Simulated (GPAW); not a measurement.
Runs of GPAW 26.7.0 on TbO2. Symmetry: Fm-3m, No. 225, cubic system. The conventional cell has a = 5.220 Å, b = 5.220 Å, c = 5.220 Å, α = 90.00°, β = 90.00°, γ = 90.00°. Tb (site symmetry m-3m) has 8 O at 2.26 Å as nearest neighbours. O (site symmetry -43m) is surrounded by 4 Tb at 2.26 Å. 

```tsv
task	level	potentials or basis	U	k mesh	cutoff (eV)	smearing	exx fractions	band path	band points	mesh quality	gap on the mesh (eV)	pressure (GPa)	moment (μB)
one-shot levels on a semilocal density	r2SCAN	GPAW PAW data sets (gpaw-data 1.2.1), pw	-	3 × 3 × 3	600	fermi-dirac 0.001 eV	r2SCAN0 0.25, r2SCANh 0.1, r2SCAN50 0.5	-	-	coarse	(b)	-	7.00
band structure	LDA	the program's PAW data sets (release 1.2.1) made for this functional, pw	-	7 × 7 × 7	800	fermi-dirac 0.05 eV	-	GXWKGLUWLK,UX	60	not flagged	0.20	(c)	6.97
band structure	r2SCAN	GPAW PAW data sets (gpaw-data 1.2.1), pw	-	7 × 7 × 7	800	fermi-dirac 0.05 eV	-	GXWKGLUWLK,UX	60	not flagged	0.74	7.8	7.00
band structure	r2SCAN+U	GPAW PAW data sets (gpaw-data 1.2.1), pw	Tb f U = 4 eV	6 × 6 × 6	800	fermi-dirac 0.05 eV	-	GXWKGLUWLK,UX	60	not flagged	(a)	5.4	7.00
```

Alike in all rows: spin collinear, ferromagnetic start; cell as given.

Question: Fill in the values left out.

Answer: (a) 0.87; (b) 0.95; (c) 0.9.

Caveats: some runs use coarse meshes; one-centre terms of the f shell are cut off; the magnetic or orbital state may not be the lowest; spin-orbit coupling is left out, which moves the levels of the heavy elements; the PAW data sets were made with another functional, which shifts forces and pressure a little (some runs); without U or exact exchange the f levels are misplaced, which can close gaps and shift moments and volumes (some runs); energy and the plain gap are those of the semilocal run (some runs); the hybrids' values are one shot on its orbitals and mesh (some runs).

A k mesh can miss the band edges, and the runs leave out spin-orbit coupling on Tb.

Not every run made on this cell is shown here.

Cost: 4 timed runs behind this (inputs of 3 atoms) took 60 s to 3.2 min of wall time each, on one thread of various AMD EPYC and Arm Neoverse processors. Among them: LDA band structure, 60 s; r2SCAN band structure, 2.6 min; r2SCAN+U band structure, 3.2 min. This isn't a like-for-like benchmark. The hosts were shared with other jobs.
